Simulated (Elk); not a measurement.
# BaS: TB-mBJ and further runs, part 3 of 3

Aim: an all-electron ground state, then a pass on a fine mesh and the responses that follow from it, each started from the saved state. Runs: TB-mBJ in place of PBEsol (Elk); TB-mBJ, volume scaled by 0.97 (Elk); TB-mBJ, volume scaled by 1.03 (Elk); TB-mBJ with spin-orbit coupling (Elk).

Elk 11.2.3, locally patched; DFT TB-mBJ; atomic units in input and logs. Earlier steps stand in the parts before.

## 9. TB-mBJ with spin-orbit coupling, ground state, Elk

Contents of elk.in:

```
tasks
  0

xctype
  100 208 12

rgkmax
  7.5

gmaxvr
  14.0

lmaxapw
  9

lmaxo
  7

lmaxi
  2

nrmtscf
  1.5

lradstp
  4

nempty
  5

epspot
  0.6

epsengy
  1e-07

maxscl
  120

swidth
  0.001

mixtype
  1

beta0
  0.15

spinorb
  .true.

cmagz
  .true.

sppath
  './'

avec
  0.00000000000 6.03531281052 6.03531281052
  6.03531281052 0.00000000000 6.03531281052
  6.03531281052 6.03531281052 0.00000000000

atoms
  2
  'Ba.in'
  1
  0.000000000000 0.000000000000 0.000000000000   0.000 0.000 0.000
  'S.in'
  1
  0.500000000000 0.500000000000 0.500000000000   0.000 0.000 0.000

ngridk
  6 6 6
```

On the command line:

```sh
OMP_NUM_THREADS=1 elk
```

The terminal shows:

```text
┌─────────────────────────────────┐
│ Elk code version 11.2.3 started │
└─────────────────────────────────┘

Info(readinput): the functional depends on the density's gradient
 twice the muffin-tin radial points are taken where nrmtscf is not given

┌──────────────────┐
│ Current task : 0 │
└──────────────────┘

Warning(chksvso): spin-orbit splittings by the second variation are low, by 9 per cent in xenon's
 p shell and 22 in radon's: local-orbitals by j (lorbdm 7 and 8, zora) mend levels alone

Warning(init1): few empty states an atom for a second variation :    5.000000000
 they are its basis, with spin, DFT+U, afieldc (12 by default), in Hartree-Fock and RDMFT; 30 and more for pressures

┌──────────────────┐
│ Elk code stopped │
└──────────────────┘
```

INFO.OUT:

```text
┌─────────────────────────┐
│ Elk code version 11.2.3 │
└─────────────────────────┘

All units are atomic (Hartree, Bohr, etc.)

┌─────────────────────────────────────────────────┐
│ Ground-state run starting from atomic densities │
└─────────────────────────────────────────────────┘

Lattice vectors :
   0.000000000       6.035312811       6.035312811
   6.035312811       0.000000000       6.035312811
   6.035312811       6.035312811       0.000000000

Reciprocal lattice vectors :
 -0.5205351822      0.5205351822      0.5205351822
  0.5205351822     -0.5205351822      0.5205351822
  0.5205351822      0.5205351822     -0.5205351822

Unit cell volume      :    439.6725469
Brillouin zone volume :   0.5641703471

Muffin-tin inner radius fraction :   0.1000000000E-01

Nuclei treated as point charges

Species : 1 (Ba)
 parameters loaded from : Ba.in
 name : barium
 nuclear charge    :   -56.00000000
 electronic charge :    56.00000000
 atomic mass :    250331.8071
 muffin-tin radius :    2.800000000
 number of radial points in muffin-tin :   1049
 inner part over the whole radius :   0.9883715327E-02
 number on inner part of muffin-tin    :    757
 approximate nuclear radius :   0.9171481901E-04
 number of mesh points to nuclear radius :    396
 atomic positions (lattice), magnetic fields (Cartesian) :
  1 :   0.00000000  0.00000000  0.00000000    0.00000000  0.00000000  0.00000000

Species : 2 (S)
 parameters loaded from : S.in
 name : sulphur
 nuclear charge    :   -16.00000000
 electronic charge :    16.00000000
 atomic mass :    58450.91931
 muffin-tin radius :    2.200000000
 number of radial points in muffin-tin :    597
 inner part over the whole radius :   0.9686679826E-02
 number on inner part of muffin-tin    :    421
 approximate nuclear radius :   0.6195814986E-04
 number of mesh points to nuclear radius :    199
 atomic positions (lattice), magnetic fields (Cartesian) :
  1 :   0.50000000  0.50000000  0.50000000    0.00000000  0.00000000  0.00000000

Total number of atoms per unit cell :    2
Total muffin-tin volume :    136.5545607
 ratio of muffin-tin to unit cell volume :   0.3105824133

Spin treatment :
 spin-polarised
 spin-orbit coupling
 global magnetic field (Cartesian) :    0.000000000       0.000000000       0.000000000
 collinear magnetisation in z-direction

Number of Bravais lattice symmetries :   48
Number of crystal symmetries         :   48
Crystal has inversion symmetry
Real symmetric eigensolver will be used

k-point grid :      6     6     6
k-point offset :    0.000000000       0.000000000       0.000000000
k-point set is reduced with full crystal symmetry group
Total number of k-points :       16

Muffin-tin radius times maximum |G+k| :    7.500000000
 using average radius
Maximum |G+k| for APW functions       :    3.000000000
Maximum (1/2)|G+k|²                   :    4.500000000
Maximum |G| for potential and density :    14.00000000
Constant for pseudocharge density :   10
 order of it for each species :   17  17
 order of it for pair densities of each species (exact exchange by exxq0 0: 18) :   14   8
Radial integration step length :    4

G-vector grid sizes :     40    40    40
Number of G-vectors :    20275

Maximum angular momentum used for
 APW functions            :    9
 outer part of muffin-tin :    7
 inner part of muffin-tin :    2

Total nuclear charge    :   -72.00000000
Total core charge       :    46.00000000
Total valence charge    :    26.00000000
Total excess charge     :    0.000000000
Total electronic charge :    72.00000000

Effective Wigner radius, rₛ :    1.133886056

Number of empty states         :     10
Total number of valence states :     48
Total number of core states    :     46

Third-order local-orbitals added for an l without core states : T
Total number of local-orbitals :     47

Using Libxc version 7.0.0
Exchange-correlation functional :    100   208    12
 mgga_x_tb09; lda_c_pw
 gradient requirement :    6
 meta-GGA
 potential-only functional

Smearing type :    3
 Fermi-Dirac
Smearing width :   0.1000000000E-02
Effective electronic temperature (K) :    315.7750248

Mixing type :    1
 Adaptive linear mixing

Kohn-Sham potential initialised from atomic data

┌──────────────────────────────┐
│ Self-consistent loop started │
└──────────────────────────────┘

┌─────────────────┐
│ Loop number : 1 │
└─────────────────┘

Energies :
 Fermi                       :    -0.38061454411926
 sum of occupied eigenvalues :     -5451.6563582150
 electron kinetic            :      9204.5576701053
 core electron kinetic       :      8884.0685616744
 Coulomb                     :     -17608.778027690
 Coulomb potential           :     -14114.669964324
 nuclear-nuclear             :     -725.09304965581
 electron-nuclear            :     -19663.006473858
 Hartree                     :      2779.3214958236
 Madelung                    :     -10551.443045528
 xc potential                :     -541.54406399627
 xc effective B-field        :    -0.23096010603764E-12
 external B-field            :      0.0000000000000
 exchange                    :      0.0000000000000
 correlation                 :      0.0000000000000
 electron entropic           :    -0.22390567499925E-11
 total energy                :     -8404.2203575848
 (external B-field energy excluded from total)

Density of states at Fermi energy :   0.1000496132E-06
 (states/Hartree/unit cell)

Estimated indirect band gap :   0.2196820088
 from k-point 1 to k-point 13
Estimated direct band gap   :   0.2230439598
 at k-point 13

Charges :
 core                        :    46.00000000
 valence                     :    26.00000000
 interstitial                :    1.868665023
 muffin-tins (core leakage)
  species : 1 (Ba)
   atom 1                    :    53.84204880     (  0.6342277672E-06)
  species : 2 (S)
   atom 1                    :    16.28928618     (  0.1746410509E-04)
 total in muffin-tins        :    70.13133498
 total calculated charge     :    71.99985504
 total charge                :    72.00000000
 error                       :   0.1449578110E-03

Moments :
 interstitial                :   0.1216875380E-29
 muffin-tins
  species : 1 (Ba)
   atom 1                    :   0.2070754436E-25
  species : 2 (S)
   atom 1                    :   0.5988601171E-26
 total in muffin-tins        :   0.2669614553E-25
 total moment                :   0.2669736241E-25

Tran-Blaha '09 constant c :    1.427781556

[... loops left out ...]

┌──────────────────┐
│ Loop number : 25 │
└──────────────────┘

Energies :
 Fermi                       :     0.17258357659879
 sum of occupied eigenvalues :     -5243.9259132500
 electron kinetic            :      9097.7020341146
 core electron kinetic       :      8823.1664312719
 Coulomb                     :     -17412.099124997
 Coulomb potential           :     -14037.721028461
 nuclear-nuclear             :     -725.09304965581
 electron-nuclear            :     -19346.058402555
 Hartree                     :      2659.0523272136
 Madelung                    :     -10393.238610767
 xc potential                :     -303.90691890315
 xc effective B-field        :    -0.89344184422704E-13
 external B-field            :      0.0000000000000
 exchange                    :      0.0000000000000
 correlation                 :      0.0000000000000
 electron entropic           :    -0.21570131829700E-11
 total energy                :     -8314.3970908827
 (external B-field energy excluded from total)

Density of states at Fermi energy :   0.1000409378E-06
 (states/Hartree/unit cell)

Estimated indirect band gap :   0.1168705453
 from k-point 1 to k-point 13
Estimated direct band gap   :   0.1186056397
 at k-point 13

Charges :
 core                        :    46.00000000
 valence                     :    26.00000000
 interstitial                :    3.670106502
 muffin-tins (core leakage)
  species : 1 (Ba)
   atom 1                    :    53.70128272     (  0.4075020854E-05)
  species : 2 (S)
   atom 1                    :    14.62861078     (  0.6327921469E-04)
 total in muffin-tins        :    68.32989350
 total calculated charge     :    71.99957591
 total charge                :    72.00000000
 error                       :   0.4240905963E-03

Moments :
 interstitial                :   0.3532996988E-24
 muffin-tins
  species : 1 (Ba)
   atom 1                    :  -0.1352267596E-26
  species : 2 (S)
   atom 1                    :   0.3646330256E-25
 total in muffin-tins        :   0.3511103496E-25
 total moment                :   0.3884107338E-24

Tran-Blaha '09 constant c :    1.259865825

┌──────────────────────────────┐
│ Self-consistent loop stopped │
└──────────────────────────────┘

Wrote STATE.OUT
```

Run time: 59 s. Hardware: 1 thread of Arm Neoverse V2, shared host; peak memory 0.1 GiB.

Gap on this mesh: 3.180 eV, least direct gap 3.227 eV.

The TB-mBJ parameter c is 1.260.

## 10. TB-mBJ with spin-orbit coupling, fine mesh, Elk

Edit elk.in of step 9 so:

```diff
@@ -1,3 +1,3 @@
 tasks
-  0
+  1
 
@@ -28,3 +28,3 @@
 nempty
-  5
+  6
 
@@ -37,3 +37,3 @@
 maxscl
-  120
+  1
 
@@ -72,2 +72,2 @@
 ngridk
-  6 6 6
+  8 8 8
```

On the command line:

```sh
OMP_NUM_THREADS=1 elk
```

Standard output:

```text
┌─────────────────────────────────┐
│ Elk code version 11.2.3 started │
└─────────────────────────────────┘

Info(readinput): the functional depends on the density's gradient
 twice the muffin-tin radial points are taken where nrmtscf is not given

┌──────────────────┐
│ Current task : 1 │
└──────────────────┘

Warning(chksvso): spin-orbit splittings by the second variation are low, by 9 per cent in xenon's
 p shell and 22 in radon's: local-orbitals by j (lorbdm 7 and 8, zora) mend levels alone

Warning(init1): few empty states an atom for a second variation :    6.000000000
 they are its basis, with spin, DFT+U, afieldc (12 by default), in Hartree-Fock and RDMFT; 30 and more for pressures

┌──────────────────┐
│ Elk code stopped │
└──────────────────┘
```

INFO.OUT:

```text
┌─────────────────────────┐
│ Elk code version 11.2.3 │
└─────────────────────────┘

All units are atomic (Hartree, Bohr, etc.)

┌──────────────────────────────────────────┐
│ Ground-state run resuming from STATE.OUT │
└──────────────────────────────────────────┘

Lattice vectors :
   0.000000000       6.035312811       6.035312811
   6.035312811       0.000000000       6.035312811
   6.035312811       6.035312811       0.000000000

Reciprocal lattice vectors :
 -0.5205351822      0.5205351822      0.5205351822
  0.5205351822     -0.5205351822      0.5205351822
  0.5205351822      0.5205351822     -0.5205351822

Unit cell volume      :    439.6725469
Brillouin zone volume :   0.5641703471

Muffin-tin inner radius fraction :   0.1000000000E-01

Nuclei treated as point charges

Species : 1 (Ba)
 parameters loaded from : Ba.in
 name : barium
 nuclear charge    :   -56.00000000
 electronic charge :    56.00000000
 atomic mass :    250331.8071
 muffin-tin radius :    2.800000000
 number of radial points in muffin-tin :   1049
 inner part over the whole radius :   0.9883715327E-02
 number on inner part of muffin-tin    :    757
 approximate nuclear radius :   0.9171481901E-04
 number of mesh points to nuclear radius :    396
 atomic positions (lattice), magnetic fields (Cartesian) :
  1 :   0.00000000  0.00000000  0.00000000    0.00000000  0.00000000  0.00000000

Species : 2 (S)
 parameters loaded from : S.in
 name : sulphur
 nuclear charge    :   -16.00000000
 electronic charge :    16.00000000
 atomic mass :    58450.91931
 muffin-tin radius :    2.200000000
 number of radial points in muffin-tin :    597
 inner part over the whole radius :   0.9686679826E-02
 number on inner part of muffin-tin    :    421
 approximate nuclear radius :   0.6195814986E-04
 number of mesh points to nuclear radius :    199
 atomic positions (lattice), magnetic fields (Cartesian) :
  1 :   0.50000000  0.50000000  0.50000000    0.00000000  0.00000000  0.00000000

Total number of atoms per unit cell :    2
Total muffin-tin volume :    136.5545607
 ratio of muffin-tin to unit cell volume :   0.3105824133

Spin treatment :
 spin-polarised
 spin-orbit coupling
 global magnetic field (Cartesian) :    0.000000000       0.000000000       0.000000000
 collinear magnetisation in z-direction

Number of Bravais lattice symmetries :   48
Number of crystal symmetries         :   48
Crystal has inversion symmetry
Real symmetric eigensolver will be used

k-point grid :      8     8     8
k-point offset :    0.000000000       0.000000000       0.000000000
k-point set is reduced with full crystal symmetry group
Total number of k-points :       29

Muffin-tin radius times maximum |G+k| :    7.500000000
 using average radius
Maximum |G+k| for APW functions       :    3.000000000
Maximum (1/2)|G+k|²                   :    4.500000000
Maximum |G| for potential and density :    14.00000000
Constant for pseudocharge density :   10
 order of it for each species :   17  17
 order of it for pair densities of each species (exact exchange by exxq0 0: 18) :   14   8
Radial integration step length :    4

G-vector grid sizes :     40    40    40
Number of G-vectors :    20275

Maximum angular momentum used for
 APW functions            :    9
 outer part of muffin-tin :    7
 inner part of muffin-tin :    2

Total nuclear charge    :   -72.00000000
Total core charge       :    46.00000000
Total valence charge    :    26.00000000
Total excess charge     :    0.000000000
Total electronic charge :    72.00000000

Effective Wigner radius, rₛ :    1.133886056

Number of empty states         :     12
Total number of valence states :     52
Total number of core states    :     46

Third-order local-orbitals added for an l without core states : T
Total number of local-orbitals :     47

Using Libxc version 7.0.0
Exchange-correlation functional :    100   208    12
 mgga_x_tb09; lda_c_pw
 gradient requirement :    6
 meta-GGA
 potential-only functional

Smearing type :    3
 Fermi-Dirac
Smearing width :   0.1000000000E-02
Effective electronic temperature (K) :    315.7750248

Mixing type :    1
 Adaptive linear mixing

Potential read in from STATE.OUT

┌──────────────────────────────┐
│ Self-consistent loop started │
└──────────────────────────────┘

┌─────────────────┐
│ Loop number : 1 │
└─────────────────┘

Reached self-consistent loops maximum

Energies :
 Fermi                       :     0.17201823975246
 sum of occupied eigenvalues :     -5243.9260078923
 electron kinetic            :      9097.7018824128
 core electron kinetic       :      8823.1675782684
 Coulomb                     :     -17412.097604055
 Coulomb potential           :     -14037.724685268
 nuclear-nuclear             :     -725.09304965581
 electron-nuclear            :     -19346.052756007
 Hartree                     :      2659.0482016082
 Madelung                    :     -10393.235261421
 xc potential                :     -303.90320503680
 xc effective B-field        :    -0.18938788724102E-12
 external B-field            :      0.0000000000000
 exchange                    :      0.0000000000000
 correlation                 :      0.0000000000000
 electron entropic           :    -0.21283070459636E-11
 total energy                :     -8314.3957216420
 (external B-field energy excluded from total)

Density of states at Fermi energy :   0.1000020390E-06
 (states/Hartree/unit cell)

Estimated indirect band gap :   0.1168713217
 from k-point 1 to k-point 21
Estimated direct band gap   :   0.1186065489
 at k-point 21

Charges :
 core                        :    46.00000000
 valence                     :    26.00000000
 interstitial                :    3.670283917
 muffin-tins (core leakage)
  species : 1 (Ba)
   atom 1                    :    53.70110380     (  0.4075018381E-05)
  species : 2 (S)
   atom 1                    :    14.62861228     (  0.6327921468E-04)
 total in muffin-tins        :    68.32971608
 total calculated charge     :    71.99957679
 total charge                :    72.00000000
 error                       :   0.4232078398E-03

Moments :
 interstitial                :  -0.1958394107E-24
 muffin-tins
  species : 1 (Ba)
   atom 1                    :  -0.5881741703E-26
  species : 2 (S)
   atom 1                    :  -0.1319222220E-28
 total in muffin-tins        :  -0.5894933926E-26
 total moment                :  -0.2017343446E-24

Tran-Blaha '09 constant c :    1.259824159

┌──────────────────────────────┐
│ Self-consistent loop stopped │
└──────────────────────────────┘
```

It took 5.1 s on 1 thread of Arm Neoverse V2, shared host; peak memory 0.1 GiB.

Gap on this mesh: 3.180 eV, least direct gap 3.227 eV.

The TB-mBJ parameter c is 1.260.

Levels at named points (eV over the valence top; four bands under the gap, four over):

```tsv
point	v4	v3	v2	v1	c1	c2	c3	c4
Γ	0.00	0.00	0.00	0.00	4.65	4.65	4.65	4.65
L	-0.99	-0.99	-0.96	-0.96	6.40	6.40	6.67	6.67
K	-0.54	-0.54	-0.36	-0.36	4.22	4.22	6.69	6.69
X	-0.16	-0.16	-0.05	-0.05	3.18	3.18	6.18	6.18
W	-0.38	-0.38	-0.28	-0.28	5.09	5.09	5.13	5.13
```

## 11. TB-mBJ with spin-orbit coupling, band lines, Elk

Edit elk.in of step 10 so:

```diff
@@ -1,3 +1,3 @@
 tasks
-  1
+  20
 
@@ -37,3 +37,3 @@
 maxscl
-  1
+  120
 
@@ -73 +73,6 @@
   8 8 8
+
+plot1d
+  2 9
+  0.5000000000 0.4796679560 -0.0203320440
+  0.5000000000 0.5203320440 0.0203320440
```

On the command line:

```sh
OMP_NUM_THREADS=1 elk
```

Standard output:

```text
┌─────────────────────────────────┐
│ Elk code version 11.2.3 started │
└─────────────────────────────────┘

Info(readinput): the functional depends on the density's gradient
 twice the muffin-tin radial points are taken where nrmtscf is not given

┌───────────────────┐
│ Current task : 20 │
└───────────────────┘

[...]

Warning(init1): few empty states an atom for a second variation :    6.000000000
 they are its basis, with spin, DFT+U, afieldc (12 by default), in Hartree-Fock and RDMFT; 30 and more for pressures

Info(bandstr):
 Band structure plot written to BAND.OUT

 Fermi energy is at zero in plot

 Vertex location lines written to BANDLINES.OUT

┌──────────────────┐
│ Elk code stopped │
└──────────────────┘
```

It took 13 s on 1 thread of Arm Neoverse V2, shared host; peak memory 0.07 GiB.

Masses from fits along short lines (electron masses, negative for holes):

```tsv
side	k	direction	branch	mass
conduction	(0.500, 0.500, 0.000)	100	1	0.393
conduction	(0.500, 0.500, 0.000)	110	1	0.393
conduction	(0.500, 0.500, 0.000)	111	1	0.518
valence	(0.000, 0.000, 0.000)	100	3	-0.791
valence	(0.000, 0.000, 0.000)	100	2	-0.395
valence	(0.000, 0.000, 0.000)	100	1	-4.137
valence	(0.000, 0.000, 0.000)	001	3	-0.791
valence	(0.000, 0.000, 0.000)	001	2	-0.395
valence	(0.000, 0.000, 0.000)	001	1	-4.137
valence	(0.000, 0.000, 0.000)	110	3	-0.789
valence	(0.000, 0.000, 0.000)	110	2	-0.500
valence	(0.000, 0.000, 0.000)	110	1	-1.290
valence	(0.000, 0.000, 0.000)	111	3	-0.789
valence	(0.000, 0.000, 0.000)	111	2	-0.612
valence	(0.000, 0.000, 0.000)	111	1	-0.878
```

## 12. Gaps side by side

The first row comes from an earlier session.

| run | mesh | volume (Å³/atom) | gap (eV) | direct gap (eV) |
| --- | --- | --- | --- | --- |
| PBEsol | 12×12×12 | 32.58 | 2.08 | 2.19 |
| TB-mBJ, volume scaled by 0.97 | 6×6×6 | 31.60 | 3.18 | 3.24 |
| TB-mBJ, volume scaled by 1.03 | 6×6×6 | 33.55 | 3.26 | 3.36 |
| TB-mBJ with spin-orbit coupling | 8×8×8 | 32.58 | 3.18 | 3.23 |

## 13. Results

This closing draws on all 3 parts.

| quantity | value |
| --- | --- |
| gap, PBEsol | 2.08 eV |
| gap, TB-mBJ, volume scaled by 0.97 | 3.18 eV |
| gap, TB-mBJ, volume scaled by 1.03 | 3.26 eV |
| gap, TB-mBJ with spin-orbit coupling | 3.18 eV |
| lightest electron mass, TB-mBJ with spin-orbit coupling | 0.393 |
| d(gap)/d ln V (TB-mBJ) | 1.4 eV |

**Reading.** The gap on the mesh is 2.08 eV; semilocal functionals usually give too little. Against the measured gap of BaS, 3.806 eV (indirect; 2 K; a printed reference work, monograph, original work of 1988), the calculated 2.08 eV is off by -45.3 %. That is the PBEsol value, without temperature or excitons. Expanding the cell widens the gap by 14 meV for each per cent of volume. Spectra are summed at the mesh's points alone, so fine wiggles come from the mesh. Cautions: TB-mBJ has no energy functional, levels alone carry meaning; second-variational spin-orbit coupling, splittings of heavy p states low; the program warns of few empty states or of its linearisation energies.
